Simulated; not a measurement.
This BP structure is the end of a relaxation. It was relaxed at this level from a Materials Project cell.

All numbers below come from DFT PBE, scalar-relativistic, plane waves, PAW. Cutoff 420 eV, Γ-centred mesh, Gaussian smearing, no spin polarisation.

```xyz
4
Lattice="3.1997 0.0000 0.0000 -1.5998 2.7710 0.0000 0.0000 0.0000 5.3055" Properties=species:S:1:pos:R:3 pbc="T T T"
B     1.5998    0.9237    2.6547
B     0.0000    1.8473    0.0020
P     1.5998    0.9237    4.6403
P     0.0000    1.8473    1.9875
```

Formation energies are uncorrected and refer to the elements' standard structures at the same level. The references include black phosphorus.

Q: Find its symmetry and describe it.

A: P6_3mc (No. 186), the wurtzite type. Conventional cell: a = 3.200 Å, c = 5.305 Å. Around B lie 4 P at 1.96–1.99 Å; P is surrounded by 4 B at 1.96–1.99 Å.

Q: How far does it lie from the elements in energy?

A: −0.418 eV/atom. It lies below the elements, which doesn't yet make it stable against other compounds or structures.

Q: Is it a metal?

A: No, the gap on the 12×12×6 mesh is 1.08 eV.

The last run used a 12×12×6 mesh (in the run's order of axes) for its 4-atom cell and Gaussian smearing of 0.02 eV. Kohn–Sham gaps at this level usually fall short of measured ones. The reference form of P is held partly by dispersion forces, which this level lacks. Symmetry constrained the relaxation, so the result can be a saddle point.

Wall time of the runs with 4 atoms in the input, where recorded: PBE single point, 0.76 s; PBE cell relaxation, 12 s. They ran on one thread of AMD EPYC 9R45 (Zen 5). Launch command: `dft run input.yaml --threads 1 --pin off --max-ram 2560MiB --backend cpu --events-out ev --progress --plain --runs-dir out`. This isn't a like-for-like benchmark. The hosts were shared, so the times are rough. The program was a development build.
